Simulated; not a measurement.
## MoPt: the effect of functional

The system is MoPt.

```xyz
2
Lattice="2.8025 0.0000 0.0000 -1.4013 2.4271 0.0000 0.0000 0.0000 4.4967" Properties=species:S:1:pos:R:3 pbc="T T T"
Pt    0.0000    1.6180    2.2484
Mo    1.4013    0.8090    0.0000
```

The cell comes from a database or a generator and needn't be the stable form of this composition.

The cell isn't the ideal one: volume scaled by 0.98.

Alike in all runs:

* Program: an electronic-structure code
* Task: single point
* Potentials or basis: all-electron LAPW, scalar-relativistic
* Cutoff: 264 eV (chosen from the basis error)
* Basis error allowed: 0.001 eV/atom
* k mesh: 11 × 11 × 6
* Occupations: fermi-dirac, width 0.05 eV
* Spin: no spin polarisation

```tsv
functional	pressure (GPa)
LDA	-10.7
PBEsol	-5.7
r2SCAN	?
```

**Question.** What does the run with functional r2SCAN give?

**Answer.** Pressure -1.1 GPa.

Runs at the PBE level aren't shown here.

Wall-clock times with 2 atoms in the input: LDA single point, 95 s; PBEsol single point, 96 s; r2SCAN single point, 1.8 min. They ran on one thread of Arm Neoverse N1. The times give a sense of scale, and aren't a controlled comparison. The hosts were shared with other jobs. The program was a development build.
